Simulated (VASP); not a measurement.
# Li2Se (Fm-3m) in VASP: notebook

The runs below take Li2Se through single point, relaxation of cell and atoms, with PBE.

Everything below comes from runs of VASP 6.6.1. Logs are shortened: lines on timing, memory, paths and dates and some standing lists are left out, and cuts for length are marked.

**1. The structure**

The structure is cubic, space group Fm-3m (No. 225). Conventional cell: a = 6.005 Å, b = 6.005 Å, c = 6.005 Å, α = 90.00°, β = 90.00°, γ = 90.00°. Se (site symmetry m-3m) has 8 Li at 2.60 Å as nearest neighbours. Li (site symmetry -43m) has 4 Se at 2.60 Å as nearest neighbours.

**2. Single point, PBE**

INCAR reads:

```
SYSTEM = Li2Se
  ALGO = Fast
  EDIFF = 1E-6
  ENCUT = 520
  GGA = PE
  ISIF = 2
  ISMEAR = 0
  LASPH = .TRUE.
  LCHARG = .FALSE.
  LREAL = .FALSE.
  LWAVE = .FALSE.
  NBANDS = 13
  NELM = 60
  PREC = Accurate
  SIGMA = 0.028999999999999998
```

KPOINTS reads:

```
k-points
0
G
  8 8 8
  0 0 0
```

POSCAR reads:

```
Li2Se
1.0
    0.0000000000      3.0025000000      3.0025000000
    3.0025000000      0.0000000000      3.0025000000
    3.0025000000      3.0025000000      0.0000000000
Se Li
1 2
Direct
    0.0000000000      0.0000000000      0.0000000000
    0.7500000000      0.7500000000      0.7500000000
    0.2500000000      0.2500000000      0.2500000000
```

Potentials or basis: VASP PAW PBE potentials, release 64 (Se, Li_sv).

The run is started by

```bash
> cat potpaw_PBE.64/Se/POTCAR potpaw_PBE.64/Li_sv/POTCAR > POTCAR
> mpirun -np 1 vasp_std > vasp.out
```

OUTCAR:

```text
SYSTEM = Li2Se
   EDIFF = 1E-6
   ENCUT = 520
   GGA = PE
   ISIF = 2
   ISMEAR = 0
   LASPH = .TRUE.
   LREAL = .FALSE.
   NELM = 60
   PREC = Accurate

 ion  position               nearest neighbor table
   1  0.000  0.000  0.000-   2 2.60   3 2.60   2 2.60   2 2.60   2 2.60   3 2.60   3 2.60   3 2.60

   2  0.750  0.750  0.750-   1 2.60   1 2.60   1 2.60   1 2.60
   3  0.250  0.250  0.250-   1 2.60   1 2.60   1 2.60   1 2.60

  LATTYP: Found a face centered cubic cell.
 ALAT       =     6.0050000000

  Lattice vectors:

 A1 = (   0.0000000000,   3.0025000000,   3.0025000000)
 A2 = (   3.0025000000,   0.0000000000,   3.0025000000)
 A3 = (   3.0025000000,   3.0025000000,   0.0000000000)

Analysis of symmetry for initial positions (statically):
=====================================================================
 Subroutine PRICEL returns:
 Original cell was already a primitive cell.

 Routine SETGRP: Setting up the symmetry group for a
 face centered cubic supercell.

 Subroutine GETGRP returns: Found 48 space group operations
 (whereof 48 operations were pure point group operations)
 out of a pool of 48 trial point group operations.

The static configuration has the point symmetry O_h .

Analysis of symmetry for dynamics (positions and initial velocities):
=====================================================================
 Subroutine PRICEL returns:
 Original cell was already a primitive cell.

 Routine SETGRP: Setting up the symmetry group for a
 face centered cubic supercell.

 Subroutine GETGRP returns: Found 48 space group operations
 (whereof 48 operations were pure point group operations)
 out of a pool of 48 trial point group operations.

The dynamic configuration has the point symmetry O_h .

 Subroutine INISYM returns: Found 48 space group operations
 (whereof 48 operations are pure point group operations),
 and found     1 'primitive' translations

----------------------------------------------------------------------------------------

                                     Primitive cell

  volume of cell :      54.1351

  direct lattice vectors                    reciprocal lattice vectors
     0.000000000  3.002500000  3.002500000    -0.166527893  0.166527893  0.166527893
     3.002500000  0.000000000  3.002500000     0.166527893 -0.166527893  0.166527893
     3.002500000  3.002500000  0.000000000     0.166527893  0.166527893 -0.166527893

  length of vectors
     4.246176221  4.246176221  4.246176221     0.288434772  0.288434772  0.288434772

[... 95 lines left out ...]
   EMIN   =  10.00;   EMAX   =-10.00  energy-range for DOS
   EFERMI =   0.00;   METHOD = LEGACY
   ISMEAR =     0;   SIGMA  =   0.03  broadening in eV -4-tet -1-fermi 0-gaus
   EFERMI_NEDOS =   21; number of points for ismear=-14 and -15
   IALGO  =     68    algorithm
   IMIX   =      4    mixing-type and parameters
     AMIX     =   0.40;   BMIX     =  1.00
     AMIX_MAG =   1.60;   BMIX_MAG =  1.00
  volume/ion in A,a.u.               =      18.05       121.77
  Fermi-wavevector in a.u.,A,eV,Ry     =   0.990776  1.872296 13.355989  0.981637
  Thomas-Fermi vector in A             =   2.122471
   LORBIT       =      0    0 simple, 1 ext, 2 COOP (PROOUT), +10 PAW based schemes
   GGA     = PE    functional components
   LHFCALC =     F    Hartree Fock is set to
   AEXX    =    0.0000 exact exchange contribution
   IVDW    =     0    specifies the selected vdW correction
   LEPSILON=     F    determine dielectric tensor
   LRPA    =     F    only Hartree local field effects (RPA)
 non-spin polarized calculation
 RMM-DIIS sequential band-by-band and
 Gauss-broadening in eV      SIGMA  =   0.03
  energy-cutoff  :      520.00
  volume of cell :       54.14
 maximum number of plane-waves:      1475
   NGX = 15   NGY = 15   NGZ = 15

 number of electron      12.0000012 magnetization

 Free energy of the ion-electron system (eV)
  ---------------------------------------------------
  ext. energy  EPLUGINS =         0.00000000
  ---------------------------------------------------
  free energy    TOTEN  =       -11.13301281 eV

  energy without entropy =      -11.13301281  energy(sigma->0) =      -11.13301281

 E-fermi :   1.2182     XC(G=0):  -8.2614

 val. band max:        0.9971753850   @ k =   0.0000   0.0000   0.0000
 cond. band min:       3.9704834555   @ k =   0.5000   0.5000   0.0000
 fundamental gap:      2.9733080705
 Fermi energy:         1.2182164177

 k-point     1 :       0.0000    0.0000    0.0000
  band No.  band energies     occupation
      1     -43.7246      2.00000
      2     -43.7007      2.00000
      3     -10.3901      2.00000
      4       0.9972      2.00000
      5       0.9972      2.00000
      6       0.9972      2.00000
      7       4.3863      0.00000
      8       6.6156      0.00000
      9       6.6156      0.00000
     10       6.6156      0.00000
     11      11.5760      0.00000
     12      11.5760      0.00000
     13      11.9150      0.00000
[... 354 lines left out ...]
  band No.  band energies     occupation
      1     -43.7122      2.00000
      2     -43.7122      2.00000
      3      -9.9696      2.00000
      4      -1.6086      2.00000
      5      -0.3069      2.00000
      6       0.0693      2.00000
      7       6.4031      0.00000
      8       6.7567      0.00000
      9       8.6377      0.00000
     10       9.3633      0.00000
     11      10.3680      0.00000
     12      11.7087      0.00000
     13      13.6118      0.00000

 [... further k-points ...]

------------------------ aborting loop because EDIFF is reached ----------------------------------------

  FORCE on cell =-STRESS in cart. coord.  units (eV):
  Direction    XX          YY          ZZ          XY          YZ          ZX
  --------------------------------------------------------------------------------------
  -------------------------------------------------------------------------------------
  Total        0.0009978      0.0009978      0.0009978     -0.0000000     -0.0000000     -0.0000000
  in kB        0.0295312      0.0295312      0.0295312     -0.0000000     -0.0000000     -0.0000000
  external PRESSURE =       0.0295312 kB  Pullay stress =       0.0000000 kB

 VOLUME and BASIS-vectors are now :
 -----------------------------------------------------------------------------
  energy-cutoff  :      520.00
  volume of cell :       54.14
      direct lattice vectors                 reciprocal lattice vectors
     0.000000000  3.002500000  3.002500000    -0.166527893  0.166527893  0.166527893
     3.002500000  0.000000000  3.002500000     0.166527893 -0.166527893  0.166527893
     3.002500000  3.002500000  0.000000000     0.166527893  0.166527893 -0.166527893

 POSITION                                       TOTAL-FORCE (eV/Angst)
 -----------------------------------------------------------------------------------
      0.00000      0.00000      0.00000        -0.000000     -0.000000     -0.000000
      4.50375      4.50375      4.50375         0.000000      0.000000      0.000000
      1.50125      1.50125      1.50125        -0.000000     -0.000000     -0.000000
 -----------------------------------------------------------------------------------
    total drift:                                0.000000     -0.000000      0.000000

  FREE ENERGIE OF THE ION-ELECTRON SYSTEM (eV)
  ---------------------------------------------------
  free  energy   TOTEN  =       -11.1330128144 eV

  energy  without entropy=      -11.1330128144  energy(sigma->0) =      -11.13301281
```

OSZICAR:

```text
N       E                     dE             d eps       ncg     rms          rms(c)
DAV:   1     0.425357849826E+02    0.42536E+02   -0.54511E+03   754   0.894E+02
DAV:   2    -0.377443415379E+01   -0.46310E+02   -0.43969E+02   889   0.181E+02
DAV:   3    -0.112009542797E+02   -0.74265E+01   -0.73819E+01  1453   0.440E+01
DAV:   4    -0.113130418635E+02   -0.11209E+00   -0.11204E+00   915   0.876E+00
[... 10 lines left out ...]
RMM:  15    -0.111330071425E+02    0.56150E-05   -0.42471E-05  1118   0.618E-02    0.776E-03
RMM:  16    -0.111329929415E+02    0.14201E-04   -0.18537E-05  1122   0.363E-02    0.257E-02
RMM:  17    -0.111330083086E+02   -0.15367E-04   -0.60620E-06   977   0.229E-02    0.717E-03
RMM:  18    -0.111330134335E+02   -0.51248E-05   -0.33602E-06   963   0.147E-02    0.254E-03
RMM:  19    -0.111330128144E+02    0.61907E-06   -0.91010E-07   771   0.712E-03
   1 F= -.11133013E+02 E0= -.11133013E+02  d E =-.563091E-29
```

stdout:

```text
POSCAR found type information on POSCAR SeLi
 POSCAR found :  2 types and       3 ions
 scaLAPACK will be used
 LDA part: xc-table for (Slater+PW92), standard interpolation
 POSCAR, INCAR and KPOINTS ok, starting setup
 FFT: planning ... GRIDC
 FFT: planning ... GRID_SOFT
 FFT: planning ... GRID
 WAVECAR not read
 entering main loop
WARNING in EDDRMM: call to ZHEGV failed, returncode =   6  3      4
```

Run time: 39 s. Hardware: 1 thread of Intel Xeon Platinum 8175M at 2.50GHz (Skylake/Cascade Lake), shared host; peak memory 0.18 GiB.

Results:

| Property | Result |
| --- | --- |
| Free energy | -11.1330 eV |
| Band gap on the k mesh | 2.97 eV, indirect (least direct gap 3.39 eV) |

Caveat: the cutoff is under 1.25 times the usual one of these potentials, so pressure, stress and relaxed cells hold a basis-set (Pulay) error. A k mesh can miss the band edges.

**3. Relaxation of cell and atoms, PBE**

INCAR reads:

```
SYSTEM = Li2Se
  PREC = Accurate
  ENCUT = 580
  EDIFF = 1E-6
  ISMEAR = -1
  SIGMA = 0.05
  LREAL = .FALSE.
  LASPH = .TRUE.
  NELM = 60
  ALGO = Normal
  ISIF = 3
  LWAVE = .FALSE.
  LCHARG = .FALSE.
  GGA = PE
  IBRION = 2
  NSW = 40
  EDIFFG = -0.01
```

KPOINTS reads:

```
Automatic mesh
0
G
  8 8 8
  0 0 0
```

POSCAR is that of step 2.

Potentials or basis: VASP PAW PBE potentials, release 64 (Se, Li).

The run is started by

```bash
> cat potpaw_PBE.64/Se/POTCAR potpaw_PBE.64/Li/POTCAR > POTCAR
> mpirun -np 1 vasp_std > vasp.out
```

It took 45 s on 1 thread of Intel Xeon Platinum 8175M at 2.50GHz (Skylake/Cascade Lake), shared host; peak memory 0.21 GiB.

Results (log left out):

```yaml
Free_energy: -11.1100 eV
Relaxed_volume: 18.09 Å³/atom
Relaxed_cell: a = 4.250 Å, b = 4.250 Å, c = 4.250 Å, α = 60.00°, β = 60.00°, γ = 60.00°
Space_group_after_relaxing_to_0.05_Å: Fm-3m (No. 225)
Energy_gained_by_relaxing: 0.0 meV/atom
Ionic_steps: 2
Pressure_after_relaxing: 0.1 GPa
Band_gap_on_the_k_mesh: 2.98 eV, indirect (least direct gap 3.37 eV)
```

Step by step:
| step | energy change (eV) | largest force (eV/Å) | pressure (GPa) | volume (Å³) |
| --- | --- | --- | --- | --- |
| 1 | 0.0000 | 0.0000 | 0.17 | 54.14 |
| 2 | -0.0001 | 0.0000 | 0.08 | 54.28 |

Final structure:
```cif
data_structure
_symmetry_space_group_name_H-M 'P 1'
_symmetry_Int_Tables_number 1
_cell_length_a 4.2500
_cell_length_b 4.2500
_cell_length_c 4.2500
_cell_angle_alpha 60.000
_cell_angle_beta 60.000
_cell_angle_gamma 60.000
_cell_volume 54.28
loop_
_atom_site_label
_atom_site_type_symbol
_atom_site_fract_x
_atom_site_fract_y
_atom_site_fract_z
_atom_site_occupancy
Se1 Se 0.00000 0.00000 0.00000 1
Li1 Li 0.75000 0.75000 0.75000 1
Li2 Li 0.25000 0.25000 0.25000 1
```

Levels at points of the mesh, in eV from the valence-band top:
| k point | band 1 | band 2 | band 3 | band 4 | band 5 | band 6 | band 7 | band 8 |
| --- | --- | --- | --- | --- | --- | --- | --- | --- |
| (0.00, 0.00, 0.00) | -11.39 | 0.00 | 0.00 | 0.00 | 3.37 | 5.62 | 5.62 | 5.62 |
| (0.50, 0.00, 0.00) | -11.02 | -2.89 | -0.52 | -0.52 | 5.09 | 5.96 | 5.96 | 7.93 |
| (0.50, 0.50, 0.00) | -10.91 | -2.27 | -1.42 | -1.42 | 2.98 | 6.16 | 10.30 | 10.30 |

A k mesh can miss the band edges. A hybrid or GW would open this gap; PBE tends to underestimate it.

**4. Relaxation of cell and atoms, PBE**

INCAR reads:

```
SYSTEM = Li2Se
PREC = Accurate ; ENCUT = 600
EDIFF = 1E-7 ; ISMEAR = -1
SIGMA = 0.05 ; LREAL = .FALSE.
LASPH = .TRUE. ; NELM = 100
ALGO = Fast ; ISIF = 3
LWAVE = .FALSE. ; LCHARG = .FALSE.
GGA = PE ; IBRION = 2
NSW = 40 ; EDIFFG = -0.005
```

KPOINTS reads:

```
regular mesh
0
G
  8 8 8
  0 0 0
```

POSCAR is that of step 3.

Potentials or basis: VASP PAW PBE potentials, release 64 (Se, Li_sv).

The run is started by

```bash
> cat potpaw_PBE.64/Se/POTCAR potpaw_PBE.64/Li_sv/POTCAR > POTCAR
> mpirun -np 1 vasp_std > vasp.out
```

Run time: 55 s. Hardware: 1 thread of Intel Xeon Platinum 8175M at 2.50GHz (Skylake/Cascade Lake), shared host; peak memory 0.2 GiB.

Results (log left out):

```yaml
Free_energy: -11.1324 eV
Pressure_after_relaxing: 0.0 GPa
Band_gap_on_the_k_mesh: 2.97 eV, indirect (least direct gap 3.39 eV)
```

Final structure:
```yaml
crystal:
  lattice:
    - [0.00000, 3.00250, 3.00250]
    - [3.00250, 0.00000, 3.00250]
    - [3.00250, 3.00250, 0.00000]
  atoms:
    - { symbol: Se, position: [0.00000, 0.00000, 0.00000] }
    - { symbol: Li, position: [0.75000, 0.75000, 0.75000] }
    - { symbol: Li, position: [0.25000, 0.25000, 0.25000] }
```

Levels at points of the mesh, in eV from the valence-band top:
```csv
k point,band 3,band 4,band 5,band 6,band 7,band 8,band 9,band 10
"(0.00, 0.00, 0.00)",-11.39,0.00,0.00,0.00,3.39,5.62,5.62,5.62
"(0.50, 0.00, 0.00)",-11.02,-2.90,-0.53,-0.53,5.11,5.96,5.96,7.95
"(0.50, 0.50, 0.00)",-10.91,-2.27,-1.44,-1.44,2.97,6.18,10.31,10.31
```

Caveat: the cutoff is under 1.25 times the usual one of these potentials, so pressure, stress and relaxed cells hold a basis-set (Pulay) error; the relaxation stopped at its first step, so nothing moved.

**5. Relaxation of cell and atoms, PBE**

INCAR reads:

```
SYSTEM = Li2Se
PREC     = Accurate       ! precision mode
ENCUT    = 680            ! plane-wave cutoff, eV
EDIFF    = 1E-6           ! SCF threshold, eV
ISMEAR   = -1             ! smearing method
SIGMA    = 0.05           ! smearing width, eV
LREAL    = .False.        ! projectors in reciprocal space
LASPH    = .True.         ! aspherical terms in the spheres
NELM     = 100            ! most SCF steps
ALGO     = Normal         ! electronic algorithm
ISIF     = 3              ! what is computed and relaxed
LWAVE    = .False.        ! write WAVECAR
LCHARG   = .False.        ! write CHGCAR
GGA      = PE             ! functional
IBRION   = 2              ! ionic algorithm
NSW      = 60             ! ionic steps
EDIFFG   = -0.005         ! ionic threshold
```

KPOINTS reads:

```
regular mesh
0
Gamma
  8 8 8
  0 0 0
```

POSCAR is that of step 4.

Potentials or basis: VASP PAW PBE potentials, release 64 (Se_GW, Li_sv_GW).

The run is started by

```bash
> cat potpaw_PBE.64/Se_GW/POTCAR potpaw_PBE.64/Li_sv_GW/POTCAR > POTCAR
> mpirun -np 1 vasp_std > vasp.out
```

It took 34 s on 1 thread of Intel Xeon Platinum 8175M at 2.50GHz (Skylake/Cascade Lake), shared host; peak memory 0.21 GiB.

It converged, with:

| Quantity | Value |
| --- | --- |
| Free energy | -14.6970 eV |
| Pressure after relaxing | 0.0 GPa |
| Band gap on the k mesh | 2.97 eV, indirect (least direct gap 3.37 eV) |

Final structure:
```
Se Li
1.0
     0.00000    3.00250    3.00250
     3.00250    0.00000    3.00250
     3.00250    3.00250    0.00000
Se Li
1 2
Cartesian
  0.0000 0.0000 0.0000
  4.5038 4.5038 4.5038
  1.5012 1.5012 1.5012
```

Levels at points of the mesh, in eV from the valence-band top:
```
           k point  band 4  band 5  band 6  band 7  band 8  band 9
(0.00, 0.00, 0.00)    0.00    0.00    0.00    3.37    5.62    5.62
(0.50, 0.00, 0.00)   -2.90   -0.53   -0.53    5.09    5.96    5.96
(0.50, 0.50, 0.00)   -2.28   -1.43   -1.43    2.97    6.16   10.31
```

Caveat: the relaxation stopped at its first step, so nothing moved.

**6. The runs side by side**

```tsv
task	potentials or basis	cell	cutoff (eV)	smearing	gap on the mesh (eV)	pressure (GPa)
single point	VASP PAW PBE potentials, release 64 (Se, Li_sv)	as given	520	gaussian 0.029 eV	2.97	-
relaxation of cell and atoms	VASP PAW PBE potentials, release 64 (Se, Li)	relaxed	580	fermi-dirac 0.05 eV	2.98	0.1
relaxation of cell and atoms	VASP PAW PBE potentials, release 64 (Se, Li_sv)	relaxed	600	fermi-dirac 0.05 eV	2.97	0.0
relaxation of cell and atoms	VASP PAW PBE potentials, release 64 (Se_GW, Li_sv_GW)	relaxed	680	fermi-dirac 0.05 eV	2.97	0.0
```

Alike in all rows: level PBE; no spin polarisation; k mesh 8 × 8 × 8.

Caveats: the cutoff is under 1.25 times the usual one of these potentials, so pressure, stress and relaxed cells hold a basis-set (Pulay) error (some runs); the relaxation stopped at its first step, so nothing moved (some runs).

Absolute energies hang on the potentials; compare differences alone.
